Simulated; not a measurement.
**PbS with Ni replacing Pb, one structure, two calculations**

Cell: a supercell of PbS (rock salt type, Fm-3m) built from an entry of the Crystallography Open Database (COD), with the ions relaxed around the defect (PBE).

```cif
data_structure
_symmetry_space_group_name_H-M 'P 1'
_symmetry_Int_Tables_number 1
_cell_length_a 12.5826
_cell_length_b 12.5826
_cell_length_c 12.5826
_cell_angle_alpha 60.000
_cell_angle_beta 60.000
_cell_angle_gamma 60.000
_cell_volume 1408.63
loop_
_atom_site_label
_atom_site_type_symbol
_atom_site_fract_x
_atom_site_fract_y
_atom_site_fract_z
_atom_site_occupancy
Ni1 Ni 0.00000 0.00000 0.00000 1
Pb2 Pb 0.00000 0.00000 0.32814 1
Pb3 Pb 0.00000 0.00000 0.67186 1
Pb4 Pb 0.00000 0.32814 0.00000 1
Pb5 Pb 0.99951 0.33350 0.33350 1
Pb6 Pb 0.00000 0.32814 0.67186 1
Pb7 Pb 0.00000 0.67186 0.00000 1
Pb8 Pb 0.00000 0.67186 0.32814 1
Pb9 Pb 0.00049 0.66650 0.66650 1
Pb10 Pb 0.32814 0.00000 0.00000 1
Pb11 Pb 0.33350 0.99951 0.33350 1
Pb12 Pb 0.32814 0.00000 0.67186 1
Pb13 Pb 0.33350 0.33350 0.99951 1
Pb14 Pb 0.33350 0.33350 0.33350 1
Pb15 Pb 0.33133 0.33133 0.66867 1
Pb16 Pb 0.32814 0.67186 0.00000 1
Pb17 Pb 0.33133 0.66867 0.33133 1
Pb18 Pb 0.33133 0.66867 0.66867 1
Pb19 Pb 0.67186 0.00000 0.00000 1
Pb20 Pb 0.67186 0.00000 0.32814 1
Pb21 Pb 0.66650 0.00049 0.66650 1
Pb22 Pb 0.67186 0.32814 0.00000 1
Pb23 Pb 0.66867 0.33133 0.33133 1
Pb24 Pb 0.66867 0.33133 0.66867 1
Pb25 Pb 0.66650 0.66650 0.00049 1
Pb26 Pb 0.66867 0.66867 0.33133 1
Pb27 Pb 0.66650 0.66650 0.66650 1
S28 S 0.16629 0.16629 0.16629 1
S29 S 0.16629 0.16629 0.50113 1
S30 S 0.14563 0.14563 0.85437 1
S31 S 0.16629 0.50113 0.16629 1
S32 S 0.16891 0.50000 0.50000 1
S33 S 0.16891 0.50000 0.83109 1
S34 S 0.14563 0.85437 0.14563 1
S35 S 0.16891 0.83109 0.50000 1
S36 S 0.14563 0.85437 0.85437 1
S37 S 0.50113 0.16629 0.16629 1
S38 S 0.50000 0.16891 0.50000 1
S39 S 0.50000 0.16891 0.83109 1
S40 S 0.50000 0.50000 0.16891 1
S41 S 0.50000 0.50000 0.50000 1
S42 S 0.50000 0.50000 0.83109 1
S43 S 0.50000 0.83109 0.16891 1
S44 S 0.50000 0.83109 0.50000 1
S45 S 0.49887 0.83371 0.83371 1
S46 S 0.85437 0.14563 0.14563 1
S47 S 0.83109 0.16891 0.50000 1
S48 S 0.85437 0.14563 0.85437 1
S49 S 0.83109 0.50000 0.16891 1
S50 S 0.83109 0.50000 0.50000 1
S51 S 0.83371 0.49887 0.83371 1
S52 S 0.85437 0.85437 0.14563 1
S53 S 0.83371 0.83371 0.49887 1
S54 S 0.83371 0.83371 0.83371 1
```

Atom numbers follow the list; atoms alike are taken as one site, whose name carries the number of the first.

First run. Computed with an electronic-structure code: DFT, PBE, plane waves and PAW, scalar-relativistic, collinear spin, 420 eV cutoff, Γ-centred 2×2×2 k-points, Fermi–Dirac smearing 0.01 eV. Start moments as typed (μB): 2 on each Ni, none on the rest.

```
site  atom  V_zz (10²¹ V/m²)     η  m (μB)
  Ni     1              0.00     –    1.33
 Pb2     2              3.79  0.42    0.00
 Pb5     5             -0.27  0.00    0.00
Pb15    15             15.24  0.00    0.01
 S28    28              0.33  0.00    0.00
 S30    30              1.41  0.00    0.05
 S32    32              0.45  0.74    0.01
```

Second run. The same atoms and settings, except that a Hubbard term is added (U = 6.0 eV on Ni d).

(1) What does the second run give?

Answers

(1) 

| site | atom | V_zz | η | change of V_zz | m (μB) |
| --- | --- | --- | --- | --- | --- |
| Ni | 1 | 0.00 | – | 0.00 | 1.64 |
| Pb2 | 2 | 3.67 | 0.34 | -0.12 | 0.00 |
| Pb5 | 5 | -0.26 | 0.00 | +0.01 | 0.00 |
| Pb15 | 15 | 15.92 | 0.00 | +0.68 | 0.01 |
| S28 | 28 | 0.35 | 0.00 | +0.02 | 0.00 |
| S30 | 30 | 0.16 | 0.00 | -1.25 | 0.02 |
| S32 | 32 | 0.48 | 0.88 | +0.03 | 0.00 |

The largest change of V_zz is on S30, from 1.41 to 0.16. In per cent, |V_zz| changes by -3 to +4 on Pb, -89 on S (all sites that start above 0.5). Other sites without a gradient aren't listed.

The defect repeats with the cell of 54 atoms, so it feels its images: sites between two images don't show the values beside a lone defect, and zeros or small values of η there can come from the images' arrangement. The relaxation keeps the site symmetry m-3m of the start, so the impurity can't leave its site; a start off the site could end lower. Spin–orbit coupling is left out, which by the program's warning shifts gradients at and beside heavy atoms such as Pb by some per cent, and by up to a factor of two.
For the first run: With a gap of 0.3 eV on this mesh, small gradients can still move by 0.1 × 10²¹ V/m² or more as the k-mesh gets denser.
For the second run: The program's search for a state of lower symmetry left a warning, so such a state may lie lower. With a gap of 0.5 eV on this mesh, small gradients can still move by 0.1 × 10²¹ V/m² or more as the k-mesh gets denser.

Time and hardware: of two timed runs behind this (inputs of 54 atoms), the shorter took 3.6 min of wall time and the longer 7.2 min, on 4 threads of Intel Xeon Platinum 8375C (Ice Lake). Launch command: `dft run input.yaml --threads 4 --pin off --max-ram 10240MiB --backend cpu --events-out ev --progress --plain --runs-dir out`. The hosts were shared with other jobs. The program was a development build.
